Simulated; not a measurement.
**Voltage and energy density of LiTi2S4**

Computed with DFT PBE+D3(BJ), scalar-relativistic, plane waves, PAW.

Plane waves to 420 eV, a k mesh through Γ of 10×10×6 on the computed 7-atom cell and Gaussian smearing (0.10 eV); no spin polarisation for the host; each changed cell takes a mesh and smearing chosen by its own gap and starts from the host's moments or customary ones, or runs without spin. Cells and atoms are relaxed to the nearest stationary point that keeps the symmetry of their start (forces under 0.02 to 0.04 eV/Å, stress under 0.1 to 0.2 GPa); energies are at zero smearing, without zero-point or thermal terms.

Relaxed LiTi$_{2}$S$_{4}$, the filled host:

```cif
data_structure
_symmetry_space_group_name_H-M 'P 1'
_symmetry_Int_Tables_number 1
_cell_length_a 6.8405
_cell_length_b 6.8405
_cell_length_c 5.8267
_cell_angle_alpha 114.748
_cell_angle_beta 114.748
_cell_angle_gamma 28.496
_cell_volume 117.32
loop_
_atom_site_label
_atom_site_type_symbol
_atom_site_fract_x
_atom_site_fract_y
_atom_site_fract_z
_atom_site_occupancy
Li1 Li 0.50000 0.50000 0.50000 1
Ti1 Ti 0.75273 0.75273 0.75934 1
Ti2 Ti 0.24727 0.24727 0.24066 1
S1 S 0.62660 0.62660 0.96266 1
S2 S 0.13023 0.13023 0.46515 1
S3 S 0.86977 0.86977 0.53485 1
S4 S 0.37340 0.37340 0.03734 1
```

The cell LiTi2S4 (117.3 Å³, 230.9 g/mol) and the cell Ti2S4 (108.0 Å³) differ by 1 Li. Moving that ion from the filled cell into Li metal costs E(emptied) + 1 E(Li) − E(filled) = 2.302 eV.

Task: Work out the mean voltage, the capacity and the energy density of the active material.

Result: Each Li carries 1 electron, so V = 2.302 eV / (1 × 1 e) = 2.30 V against Li/Li⁺; entropy and pV terms between solids usually shift this by less than 0.1 V. With F/3.6 = 26,801 mAh/mol the capacity per mass of the filled compound is 26,801 × 1 / 230.9 = 116 mAh/g, and per volume 26,801 × 1 / (0.6022 × 117.32) = 379 mAh/cm³. Times the voltage: 267 Wh/kg and 873 Wh/L against Li metal; that mass already holds the cycled Li, while the volume of the plated metal, any excess of it and all inactive parts aren't counted. The cell shrinks by 8.0 % on emptying. E(Li) is that of the bulk metal under the same functional. These are ideal figures for a topotactic reaction: kinetics, other orderings and break-up into other phases aren't tested.

Spin polarisation was left out, and a magnetic state may lie lower.

Cost: 2 runs of about 4.3 core-minutes in all, on AMD EPYC 7B13 (Zen 3) (shared hosts).